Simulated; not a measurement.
# Is this ThMn2Si2 result the lowest state?

System: ThMn2Si2, a measured crystal structure (space group I4/mmm); the cell holds 5 atoms. Source: COD entry 1537717; the sample's temperature and pressure aren't taken into account, and it need not be the stable phase.

Method: DFT, PBE, PAW, plane waves, scalar-relativistic.

```yaml
crystal:
  lattice:
    - [-1.999, 1.999, 5.2225]
    - [1.999, -1.999, 5.2225]
    - [1.999, 1.999, -5.2225]
  atoms:
    - { symbol: Si, position: [0.3786, 0.3786, 0.0] }
    - { symbol: Si, position: [0.6214, 0.6214, 0.0] }
    - { symbol: Th, position: [0.0, 0.0, 0.0] }
    - { symbol: Mn, position: [0.75, 0.25, 0.5], spin: 4.5 }
    - { symbol: Mn, position: [0.25, 0.75, 0.5], spin: -4.5 }
magnetization:
  spin_polarized: true
hamiltonian:
  xc: pbe
  pseudopotentials: { kind: paw }
basis:
  ecutwfc: 420
kpoints:
  mp_grid: { grid: [6, 6, 8] }
scf:
  occupations: { method: gaussian, width: 0.05 }
  lower_state_search: "off"
output:
  forces: true
  stress: true
  write_density: true
  write_potential: true
  elf: true
  volumetric_format: npy
```

The run was started with:
```sh
dft run input.yaml --threads 2 --pin off --max-ram 5120MiB --backend cpu --events-out ev --progress --plain --runs-dir out
```

Time: 42 s on 2 threads of Intel(R) Xeon(R) Platinum 8488C (Sapphire Rapids), with other jobs on the host, peak memory 0.75 GiB.

The end of the output:

```
SCF converged after 17 iterations
Magnetization: -0.0003 μB (24.9999 up, 25.0001 down)
Absolute magnetization: 5.0814 μB (∫|ρ↑−ρ↓|, with the PAW one-centre terms)
Spin contamination: 2.0841 ħ² per cell (⟨S²⟩ above its minimum at these occupations)
Per-site moments (μB) at R_I (Å): [(-1.1620e-6, 0.9934), (-1.1620e-6, 0.9934), (-5.4567e-6, 1.2780), (2.1236, 0.9934), (-2.1238, 0.9934)]
Free energy (F): -22305.683699 eV
Harris-Foulkes:  -22305.683699 eV  (|F-HF|=2.34e-8)
Internal energy: -22305.674748 eV  (E = F + TS)
E sigma→0 (E₀):  -22305.679224 eV
Entropy (-TS):   -0.008952 eV (-1.790 meV/atom)
Fermi energy:    14.730633 eV
--- Forces (eV/Å), atoms counted from 1 ---
  atom   1  Si     0.00042706     0.00042421    -0.10889773
  atom   2  Si    -0.00042421    -0.00042706     0.10889773
  atom   3  Th    -0.00000079     0.00000079     0.00000000
  atom   4  Mn    -0.00083661     0.00083661     0.00000000
  atom   5  Mn     0.00083461    -0.00083461     0.00000000
--- Stress (GPa, compression-positive) ---
        1.604815      -0.005495       0.004821
       -0.005495       1.604815       0.004821
        0.004819       0.004819      -1.531033
  P = ⅓ Tr σ = 0.5595 GPa (5.595 kbar)
```

The mesh has less symmetry than the lattice, which lowers the symmetry of the run.

Site moments are taken inside atomic spheres and don't add up to the total.

**Question.** Would you trust this as the ground state? If a lower solution is known, describe it.

**Answer.** No. A state 65.7 meV/atom (0.328 eV per cell) lower exists in this cell: ferromagnetic, site moments Mn4 1.89, Mn5 1.89 μB, total 3.84 μB per cell, no gap on the k-mesh. It was reached from: parallel moments, default search for lower states [Mn4 4.50, Mn5 4.50 μB]; the moments in brackets, symmetry off, plain SCF [Mn4 4.50, Mn5 4.50 μB]. The wrong state matters: the pressure is -1.3 GPa there against 0.6 GPa here, and forces differ by up to 0.11 eV/Å (largest force 0.22 there, 0.11 eV/Å here). Orders that need a larger cell or non-collinear spins weren't tried.
